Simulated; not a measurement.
**Si: the effect of functional**

The system is Si.

```
Si
1.0
     3.90646    0.00000    0.00000
    -1.95323    3.38309    0.00000
     0.00000    0.00000    6.45682
Si
4
Cartesian
  1.9532 1.1277 6.0500
  0.0000 2.2554 2.8216
  1.9532 1.1277 3.6353
  0.0000 2.2554 0.4068
```

This isn't the form of Si at room conditions, which is diamond.

The cell isn't the ideal one: volume scaled by 1.06.

Alike in all runs:

| Item | Value |
| --- | --- |
| Program | unnamed code |
| Task | single point |
| Potentials or basis | all-electron LAPW, scalar-relativistic |
| Cutoff | 185 eV (chosen from the basis error) |
| Basis error allowed | 0.002 eV/atom |
| k mesh | 8 × 8 × 4 |
| Occupations | fermi-dirac, width 0.05 eV |
| Spin | no spin polarisation |

```csv
functional,gap on the mesh (eV),pressure (GPa),largest force (eV/Å)
LDA,0.43,-6.6,0.04
PBEsol,0.42,-5.2,0.03
r2SCAN,?,?,?
```

Task: What does the run with functional r2SCAN give?

Result: gap on the mesh 0.72 eV; pressure -4.8 GPa; largest force 0.03 eV/Å.

A k mesh can miss the band edges.

Wall-clock times with 4 atoms in the input: PBEsol single point, 1.7 s; LDA single point, 1.7 s; r2SCAN single point, 1.9 s. They ran on 2 threads of AMD EPYC 9R45 (Zen 5). The times give a sense of scale, and aren't a controlled comparison. The hosts were shared, so the times are rough. The program was a development build.
